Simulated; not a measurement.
**RhTe2 (Te2Rh-type): one cell, many starting occupations**

DFT+U has many self-consistent solutions. How far apart do the states of RhTe2 (Te2Rh-type) lie when only the starting occupations change? Cell and atoms stay fixed.

The COD entry's cell or inner coordinates are ideal or old and differ from later refinements, so a difference from it is no clean test against experiment.

Method: DFT LDA+U (U_eff = 3 eV on Rh d), plane waves, PAW.

**1. Starting point**

Symmetry: P-3m1, No. 164, trigonal system. Conventional cell: a = 3.920 Å, b = 3.920 Å, c = 5.410 Å, α = 90.00°, β = 90.00°, γ = 120.00°. Around Te (site symmetry 3m) lie 3 Rh at 2.64 Å. Rh (site symmetry -3m) has 6 Te at 2.64 Å as nearest neighbours.

Structure file:

```cif
data_structure
_symmetry_space_group_name_H-M 'P-3m1'
_symmetry_Int_Tables_number 164
_cell_length_a 3.9200
_cell_length_b 3.9200
_cell_length_c 5.4100
_cell_angle_alpha 90.000
_cell_angle_beta 90.000
_cell_angle_gamma 120.000
_cell_volume 71.99
loop_
_atom_site_label
_atom_site_type_symbol
_atom_site_symmetry_multiplicity
_atom_site_Wyckoff_symbol
_atom_site_fract_x
_atom_site_fract_y
_atom_site_fract_z
_atom_site_occupancy
Te1 Te 2 d 0.66667 0.33333 0.25000 1
Rh1 Rh 1 a 0.00000 0.00000 0.00000 1
```

Magnetic order typed: antiferromagnetic, doubled cell 0 1/2 1/2.

The runs: from atoms, symmetry kept, no search; natural orbitals of the symmetric run, filled by rank; random orbitals: single harmonics, first filling; random orbitals: drawn by pairs, first filling.

**2. From atoms, symmetry kept, no search**

The input, input.yaml:

```yaml
crystal:
  lattice:
    - [3.91999974, 0.0, 0.0]
    - [-1.95999987, 3.39481935, 5.40999939]
    - [0.0, 0.0, 10.81999878]
  atoms:
    - { symbol: Te, position: [0.3333333333, 0.6666666667, 0.7916666667] }
    - { symbol: Te, position: [0.6666666667, 0.3333333333, 0.2083333334] }
    - { symbol: Rh, position: [0.0, 0.0, 0.0], spin: 5.0 }
    - { symbol: Te, position: [0.3333333333, 0.6666666667, 0.2916666666] }
    - { symbol: Te, position: [0.6666666667, 0.3333333333, 0.7083333334] }
    - { symbol: Rh, position: [0.0, 0.0, 0.5], spin: -5.0 }
basis:
  ecutwfc: 420
  ecutrho_ratio: 4
kpoints:
  mp_grid: { grid: [6, 6, 6] }
hamiltonian:
  xc: lda
  hubbard:
    sites: [{ site: 2, l: d, u_eff: 3.0 }, { site: 5, l: d, u_eff: 3.0 }]
scf:
  occupations: { method: gaussian, width: 0.05 }
  lower_state_search: "off"
  max_iter: 150
output:
  forces: true
  stress: true
  eigenvalues: true
  populations: true
  hubbard: { sites: [{ site: 2, l: d }, { site: 5, l: d }] }
magnetization:
  spin_polarized: true
```

Command:

```sh
> dft run input.yaml --threads 4 --pin off --max-ram 6144MiB --backend cpu --events-out ev --progress --plain --runs-dir out
```

Output, cut to the lines that bear on the results:

```text
Warning: RAYON_NUM_THREADS=4 ignored (pool sized by the plan → 4); use --threads N
Te: projections on atomic orbitals take those of the free atom [Kr] 4d10 5s2 5p4, of charge +0.00 (hamiltonian.pseudopotentials.projection_atoms); the dataset's partial waves leave at most 7.8e-6 of an orbital's norm unspanned inside its sphere
Rh: projections on atomic orbitals take those of the free atom [Ar 3d10] 4s2 4p6 4d8 5s1, of charge +0.00 (hamiltonian.pseudopotentials.projection_atoms); the dataset's partial waves leave at most 8.9e-6 of an orbital's norm unspanned inside its sphere
[...]
Pseudopotentials: kind: paw
Pseudopotential: Te, paw, valence charge 16, recommended cutoff 420 eV (normal), Te.paw
Pseudopotential: Rh, paw, valence charge 17, recommended cutoff 420 eV (normal), Rh.paw
Functional definition: SPW92
[...]
Crystal: 6 atoms, lattice volume = 143.989 Å³
[...]
WARN: the starting moments were not kept: the SCF closed with an absolute magnetisation of 6.6e-6 μB, where they sum to 10 μB in size (2 sites). That is at most 0.1 of that sum. Measured as dr2_m measures the in/out step, that magnetisation stands 8.5e-12 eV from none, at or under the [...]
  spilling = 0.004129 (of n_electrons = 98.000000)
--- Occupation matrices: 2 shells (run DFT+U table (all-electron-ortho-atomic); ε = 2.25e-3) ---
  Rh2 d_4D: site group D3d (-3m); on the run's cell C2h (2/m)
  Rh2 d_4D up     Tr n = 4.2471  λ = 0.685 0.685 0.956 0.960 0.961  [2× yz 0.33 Eg(1.00)/Ag(0.50) | z2 1.00 A1g(1.00)/Ag(1.00) | 2× x2-y2 0.33 Eg(1.00)/Ag(0.50)]
  Rh2 d_4D dn     Tr n = 4.2471  λ = 0.685 0.685 0.956 0.960 0.961  [2× yz 0.33 Eg(1.00)/Ag(0.50) | z2 1.00 A1g(1.00)/Ag(1.00) | 2× x2-y2 0.33 Eg(1.00)/Ag(0.50)]
  Rh5 d_4D: site group D3d (-3m); on the run's cell C2h (2/m)
  Rh5 d_4D up     Tr n = 4.2471  λ = 0.685 0.685 0.956 0.960 0.961  [2× yz 0.33 Eg(1.00)/Ag(0.50) | z2 1.00 A1g(1.00)/Ag(1.00) | 2× x2-y2 0.33 Eg(1.00)/Ag(0.50)]
  Rh5 d_4D dn     Tr n = 4.2471  λ = 0.685 0.685 0.956 0.960 0.961  [2× yz 0.33 Eg(1.00)/Ag(0.50) | z2 1.00 A1g(1.00)/Ag(1.00) | 2× x2-y2 0.33 Eg(1.00)/Ag(0.50)]
  Tr n, λ and their labels are of the run-group-symmetrised matrices; stabiliser: 16 of 16 elements of G0×{1,Θ} (closed), max defect 2.3e-6 at τ = 4.8e-4
```

It took 32 s on 4 threads of Arm Neoverse V2, shared host; peak memory 1.3 GiB.

End state: no gap, pressure -3.4 GPa, no moment over 0.05 μB in any sphere, largest force component 0.16 eV/Å, 4 symmetry operations imposed.

The shells' filling, with natural orbitals sorted by occupation:

| shell | channel | electrons | over 0.8 | 0.2 to 0.8 | under 0.2 |
| --- | --- | --- | --- | --- | --- |
| Rh 4d (atom 3) | up | 4.25 | 3 | 2 | 0 |
| Rh 4d (atom 3) | down | 4.25 | 3 | 2 | 0 |

(Part 1 of 3 ends here.)
